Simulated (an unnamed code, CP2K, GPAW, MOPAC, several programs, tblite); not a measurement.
# What each method gives for BiTeBr (P3m1)

BiTeBr (P3m1) from a database structure, relaxed with r2SCAN+rVV10 in the unnamed code, was computed with several methods. The symmetry is P3m1 (No. 156, trigonal); conventional cell a = 4.284 Å, c = 6.610 Å, 35.02 Å³ an atom. Bi is surrounded by 3 Te at 3.02 Å and 3 Br at 3.10 Å; Te is surrounded by 3 Bi at 3.02 Å; Br is surrounded by 3 Bi at 3.10 Å. The values are computed, spin-unpolarised, and not measurements.

```cif
data_structure
_symmetry_space_group_name_H-M 'P3m1'
_symmetry_Int_Tables_number 156
_cell_length_a 4.2843
_cell_length_b 4.2843
_cell_length_c 6.6097
_cell_angle_alpha 90.000
_cell_angle_beta 90.000
_cell_angle_gamma 120.000
_cell_volume 105.07
loop_
_atom_site_label
_atom_site_type_symbol
_atom_site_symmetry_multiplicity
_atom_site_Wyckoff_symbol
_atom_site_fract_x
_atom_site_fract_y
_atom_site_fract_z
_atom_site_occupancy
Bi1 Bi 1 a 0.00000 0.00000 0.00713 1
Te1 Te 1 b 0.33333 0.66667 0.26945 1
Br1 Br 1 c 0.66667 0.33333 0.72342 1
```

Gaps and times are for a single point on this cell; volume and bulk modulus come from each method's own relaxation or energy curve at fixed shape, which is too stiff where a cell has free coordinates or axes. Times are rough, from shared hosts (Arm Neoverse V1), and each method has its own mesh and cell size. A double dagger marks a value from a curve with shape and coordinates held. PM6 (MOPAC): levels, charges or heat of formation failed a check of plausibility, so no values are given. PM6 (MOPAC), PM7 (MOPAC), GFN1-xTB (tblite), GFN2-xTB (tblite) treat a cluster of cells at its zone centre, which samples few k points: where these miss a band edge, the gap comes out too large for that reason alone. Gaps from k meshes are read at a limited set of points (mesh, symmetry points, PBE's band edges), so each method's own least gap may be somewhat smaller. xTB and the PM methods were fitted mostly to molecules, and can miss a solid's gap by electronvolts. Minimal bases can be far off for gaps. Curves at held shape can't give the bulk modulus of a layered or molecular crystal, so none is listed. GLLB-SC's gap includes the derivative discontinuity. d marks a direct gap, i an indirect one (no mark: not told apart), a dash a value that wasn't computed or didn't pass its checks.

```csv
method,kind,gap (eV),own volume (Å³/atom),bulk modulus (GPa),atoms computed,processor time
GFN1-xTB (tblite),tight binding,1.96,31.99‡,–,54,–
light PBE (260 eV and a coarse mesh),light plane-wave,1.18 i,–,–,3,2.5 s
PM6 (MOPAC),semi-empirical,–,–,–,54,–
GFN2-xTB (tblite),tight binding,1.53,–,–,54,–
PM7 (MOPAC),semi-empirical,6.02,–,–,54,–
PBE/SZV (CP2K),small basis,0.98 d,–,–,3,–
PBE/single zeta (GPAW),small basis,0.92 i,–,–,3,–
PBE/DZVP (CP2K),small basis,1.23 i,36.78‡,–,3,–
PBE,semilocal,1.16 i,–,–,3,21 s
r2SCAN,semilocal,1.45 i,–,–,3,47 s
GLLB-SC (GPAW),model potential,2.07,–,–,3,–
```

Against r2SCAN (1.45 eV) and with closed or daggered gaps left aside, the nearest gap at the points sampled is that of GFN2-xTB (tblite) (+0.08 eV) and the farthest that of PM7 (MOPAC) (+4.57 eV). r2SCAN is only a yardstick of convenience: semilocal gaps usually lie below measured ones, which GLLB-SC and hybrids aim to mend.

Spin-orbit coupling is left out; in compounds of Pb, Bi, Tl or Hg it can lower a gap by up to about 1 eV, split its edges or invert the bands.
